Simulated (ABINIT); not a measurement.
The system is AlAs.

```xyz
2
Lattice="0.0000 2.8304 2.8304 2.8304 0.0000 2.8304 2.8304 2.8304 0.0000" Properties=species:S:1:pos:R:3 pbc="T T T"
As    4.2456    4.2456    4.2456
Al    0.0000    0.0000    0.0000
```

Base run:

```yaml
Program: ABINIT 10.8.3 (patched build)
Functional: r2SCAN
Potentials_or_basis: unnamed-code PAW PBE default generated set, frozen core
Cutoff: 490 eV
k_mesh: 8 × 8 × 8
Occupations: fermi-dirac, width 0.05 eV
Spin: no spin polarisation
```

Its results: band gap on the k mesh 1.80 eV, indirect (least direct gap 2.70 eV); pressure 0.6 GPa.

Problem. After a change of settings the same cell gave: band gap on the k mesh 1.70 eV, indirect (least direct gap 2.51 eV); pressure 2.0 GPa. Which change was it?
A. potentials or basis from unnamed-code PAW PBE default generated set, frozen core to PseudoDojo NC SR PBE v0.4.1 standard; cutoff from 490 eV to 1361 eV
B. potentials or basis from unnamed-code PAW PBE default generated set, frozen core to unnamed-code NC r2SCAN; cutoff from 490 eV to 1469 eV
C. potentials or basis from unnamed-code PAW PBE default generated set, frozen core to SG15 NC PBE v1.2; cutoff from 490 eV to 1143 eV; valence electrons from 18 to 16
D. potentials or basis from unnamed-code PAW PBE default generated set, frozen core to JTH PAW PBE v2.0

Solution. C.

Caveats: the PAW data sets were made with another functional, which shifts forces and pressure a little (some runs); the atomic spheres overlap (some runs); the potentials were made for another functional, which shifts forces and pressure (some runs).

Time and hardware: 5 timed runs behind this (r2SCAN band structure; inputs of 2 atoms) took 52 s to 12 min of wall time each (median 2.3 min), on 4 MPI ranks of Arm Neoverse V1. Launch command: `mpirun --bind-to none -np 4 abinit run.abi > log 2>&1`. The hosts were shared with other jobs.
